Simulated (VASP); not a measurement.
Set up this calculation in VASP 6.6.1, as the native input.

```yaml
Task: single point
Functional: PBEsol
Potentials_or_basis: VASP PAW PBE potentials, release 64 (Sn_d, S)
Cutoff: 520 eV
k_mesh: 8 × 8 × 8
Occupations: gaussian, width 0.02 eV
Spin: no spin polarisation
Dipole_correction: no
Further_INCAR_settings: ALGO = Normal; EDIFF = 1e-07; NBANDS = 17
```

The structure of SnS lies in POSCAR:

```
SnS
1.0
    0.0000000000      2.8697034061      2.8697034061
    2.8697034061      0.0000000000      2.8697034061
    2.8697034061      2.8697034061      0.0000000000
Sn S
1 1
Direct
    0.5000000000      0.5000000000      0.5000000000
    0.0000000000      0.0000000000      0.0000000000
```

Measurements of this composition are mostly on another form, of space group No. 62.

These files were run (other wordings do the same):

INCAR

```
PREC = Accurate
ENCUT = 520
EDIFF = 1E-7
ISMEAR = 0
SIGMA = 0.02
LREAL = False
LASPH = True
NELM = 60
ALGO = Normal
ISIF = 2
LWAVE = False
LCHARG = False
GGA = PS
NBANDS = 17
```

KPOINTS

```
regular mesh
0
Gamma
  8 8 8
```

Potentials or basis: VASP PAW PBE potentials, release 64 (Sn_d, S).

Launch:

```bash
$ cat potpaw_PBE.64/Sn_d/POTCAR potpaw_PBE.64/S/POTCAR > POTCAR
$ mpirun -np 1 vasp_std > vasp.out
```

Results of the run:

```yaml
Pressure: 0.0 GPa
Band_gap_on_the_k_mesh: 0.70 eV, indirect (least direct gap 0.84 eV)
```

Caveat: the PAW data sets were made with another functional, which shifts forces and pressure a little; spin-orbit coupling is left out, which moves the levels of the heavy elements.

Run time: 25 s on 1 thread of AMD EPYC 7R13 Processor (Zen 3), with other jobs on the host, peak memory 0.14 GiB.
